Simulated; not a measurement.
# Calculated quadrupolar parameters for K₃Nb₃Si₂O₁₃

The cell is a structure deposited in the COD, its atoms then relaxed with PBE in this cell.

Space group P-62c (No. 190); a = 9.0120, c = 8.0270 Å, γ = 120.00°.

```csv
site,Wyckoff,site symmetry,x,y,z
K,6h,m..,0.3812,0.9669,0.2500
Nb,6g,.2.,0.7618,0.0000,0.0000
Si,4f,3..,0.3333,0.6667,0.9536
O17,2d,-6..,0.6667,0.3333,0.2500
O19,6h,m..,0.7584,0.0115,0.2500
O25,6g,.2.,0.1817,0.0000,0.0000
O31,12i,1,0.6871,0.1761,0.9795
```

One atom of each set is listed.

Method: Kohn–Sham DFT, PBE, plane waves and PAW, scalar-relativistic, 420 eV cutoff, Γ-centred 3×3×3 k-points, Fermi–Dirac smearing 0.02 eV.

V_zz is the principal component of the electric field gradient with the largest magnitude, η = (V_xx − V_yy)/V_zz and C_Q = eQV_zz/h.

³⁹K: I = 3/2, Q = 60.30 mb; 93Nb: I = 9/2, Q = -320.0 mb; ¹⁷O: I = 5/2, Q = -25.58 mb. Nuclear quadrupole moments: year-2017 set (Pyykkö).

```csv
site,atoms,first shell,V_zz (10²¹ V/m²),η,C_Q (MHz)
K,6,14 O at 2.81–3.51 Å; also 4 Si at 3.42–3.46 Å,-1.22,0.87,-1.77
Nb,6,6 O at 1.94–2.02 Å,0.46,0.07,-3.55
Si,4,4 O at 1.61–1.63 Å,2.09,0.00,–
O17,2,"2 Si at 1.63 Å, angle 180°; also 3 K at 3.00 Å",9.38,0.00,-5.80
O19,6,"2 Nb at 2.01 Å, angle 173°; also 3 K at 3.07–3.22 Å",-1.92,0.77,1.19
O25,6,"2 Nb at 1.94 Å, angle 146°; also 2 K at 2.81 Å",-1.09,0.93,0.674
O31,12,"1 Si at 1.61 Å, 1 Nb at 2.02 Å, angle 154°; also 3 K at 2.82–3.27 Å",5.39,0.08,-3.34
```

An axis of threefold or higher order runs through Si and O17, so V_zz lies along it and η is zero. At O31 V_zz points along the shorter of its two bonds, to Si (within 7°).

Si has no stable isotope with a ground-state quadrupole moment in the table, so no C_Q is given.

At this cell the principal stresses reach 6 GPa in size with PBE, which can matter for small gradients. Without spin–orbit coupling (the program notes it for Nb) the gradients can shift by some per cent, and by up to a factor of two, as the program warns. Where η is near 1 the sign of V_zz means little.

The relaxation (7 steps) took 46 s of wall time (2.9 min of CPU time) and 2.8 GiB at its peak, on 4 threads of AMD EPYC 9R45 96-Core Processor (Zen 5) (x86_64; 48 cores open to the job, memory cap 8.0 GiB, no GPU), a shared host with a load of 0.7 a core.
